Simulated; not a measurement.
LiHg (Pm-3m): elasticity against pressure

```
Li Hg
1.0
     3.26058    0.00000    0.00000
     0.00000    3.26058    0.00000
     0.00000    0.00000    3.26058
Li Hg
1 1
Direct
  0.00000 0.00000 0.00000
  0.50000 0.50000 0.50000
```

This is the zero-pressure cell. At each pressure cell and atoms are relaxed in this structure, and the constants are slopes of the stress at strains of ±0.005 with relaxed ions (the coefficients that govern stability under load). Level: PBEsol, PAW on the program's default frozen-core files (fitted under PBE), scalar-relativistic; k mesh 14×14×14, strains of ±0.005, Fermi-Dirac smearing of 0.100 eV, cutoff 420 eV. P is the pressure of the relaxed cell, less that of this one.

```
P (GPa)    V/V₀  C11 (GPa)  C12 (GPa)  C44 (GPa)
   0.00  1.0000       48.1       33.8       30.7
   0.99  0.9761       53.9       38.5       33.4
   2.01  0.9548       59.9       43.2       36.0
   4.00  0.9201       72.2       51.9       40.8
   6.99       ?          ?          ?          ?
  10.01  0.8465      110.3       75.3       52.2
  14.99  0.8043      138.8       93.5       59.9
```

Problem. Does the bulk modulus from the constants agree with the pressure-volume curve?

Solution. A third-order Birch-Murnaghan fit to the volumes shown (F against f, f = [(V₀/V)^(2/3) − 1]/2) gives B₀ = 38.4 GPa and B′ = 5.3. Its −V dP/dV stands beside (C11 + 2C12)/3:

```csv
P (GPa),from P(V),from the constants
0.00,38.4,38.6
0.99,43.6,43.6
2.01,48.9,48.8
4.00,58.7,58.7
10.01,86.8,87.0
14.99,109.0,108.6
```

Problem. What are the pressure derivatives at zero pressure?

Solution. Slopes at V₀ of quadratic fits in −ln(V/V₀) through the first four rows shown, divided by B₀: dC11/dP = 5.6, dC12/dP = 4.8, dC44/dP = 2.8. The mean slopes up to 2.0 GPa are 5.9, 4.7, 2.7; curvature and scatter of the constants part the two. The combination (dC11/dP + 2 dC12/dP)/3 = 5.1 stands against B′.

Problem. Fill the row at 6.99 GPa.

Solution. Cubic fits in −ln(V/V₀) through all rows shown give C11 = 91.6, C12 = 63.9, C44 = 46.9 GPa. Computed: V/V₀ = 0.8790, C11 (GPa) = 91.6, C12 (GPa) = 64.0, C44 (GPa) = 47.0.

Problem. Does a shear stiffness soften?

Solution. C44 goes from 30.7 to 59.9 GPa; (C11 − C12)/2 goes from 7.2 to 22.7 GPa. Neither ends more than 3 % under its start, and the lattice stays mechanically stable over this range.

Known limits: no other phase was computed; many crystals of this kind change structure within this range, and rows or crossings beyond such a change describe a metastable lattice; frozen-core PAW files fitted under PBE, their cores solved anew for the functional of the run; responses of metals move with mesh and smearing; no spin-orbit coupling on heavy atoms; phonons weren't checked at these pressures.

Wall times with 2 atoms in the input: PBEsol relaxation (7 runs), 6.3 to 11 s each; PBEsol elastic-constant run (7 runs), 18 to 21 s each. They ran on one thread of Arm Neoverse V1 or Intel Xeon 6975P-C (Granite Rapids). Launch command of the longest: `dft run input.yaml --threads 1 --pin off --max-ram 3072MiB --backend cpu --events-out ev --progress --plain --runs-dir out`. The times give a sense of scale, and aren't a controlled comparison. The hosts were shared, and the program was a development build.
